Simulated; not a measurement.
## Si: do energies and stresses tell the same story?

All numbers below come from DFT PBE, scalar-relativistic, plane waves, PAW.

Plane waves to 420 eV, a k mesh through Γ of 10×10×10 on the computed 4-atom cell and Gaussian smearing (0.01 eV); no spin polarisation.

Relaxed cell: I4/mmm, a = 6.692 Å, b = 6.692 Å, c = 3.861 Å, α = 90.00°, β = 90.00°, γ = 90.00°, 4 atoms in the primitive cell. This form isn't the element's structure at ambient conditions.

Energies at zero smearing and pressures from the stress tensor, at volumes with shape and atoms relaxed:
| V (Å³/atom) | E − E(first) (meV/atom) | P (GPa) |
| --- | --- | --- |
| 19.017 | 0.00 | 13.45 |
| 19.665 | -45.85 | 9.30 |
| 20.314 | -76.02 | 5.71 |
| 20.962 | -92.74 | 2.63 |
| 21.610 | -97.92 | 0.00 |
| 22.259 | -93.26 | -2.25 |
| 22.907 | -80.19 | -4.16 |
| 23.771 | -51.83 | -6.27 |

Question: Check P = −dE/dV between neighbouring volumes, and get the bulk modulus from the pressures alone.

Answer: With 1 eV/Å³ = 160.2 GPa:
```
middle V (Å³/atom)  −ΔE/ΔV (GPa) mean P (GPa)
            19.341        11.331        11.372
            19.990         7.457         7.503
            20.638         4.130         4.170
            21.286         1.282         1.316
            21.935        -1.153        -1.123
            22.583        -3.230        -3.204
            23.339        -5.256        -5.218
```

The two differ by 0.05 GPa at most. The mean of two end pressures misses the average over a step by about ΔV² P″/12, up to 0.05 GPa here; with that taken off 0.01 GPa remains. Around V = 21.610 Å³/atom, the two neighbours give B = −V ΔP/ΔV = 21.610 × 4.88 / 1.297 = 81.3 GPa, against B0 = 80.7 GPa from the Birch–Murnaghan fit of the energies.

Wall time of the runs with 4 atoms in the input, where recorded: PBE cell relaxation, 5.8 s on 4 threads of AMD EPYC 7R43 (Zen 3); PBE fixed-volume relaxation (7 runs), 26 to 39 s each on one thread of Intel Xeon at 2.7 GHz; PBE single point, 2 min on one thread of Intel Xeon at 2.5 GHz (Skylake/Cascade Lake). Launch command of the longest: `dft run input.yaml --threads 1 --pin off --max-ram 2560MiB --backend cpu --events-out ev --progress --plain --runs-dir out`. Each time covers all that its run computed. The hosts were shared, and the program was a development build.
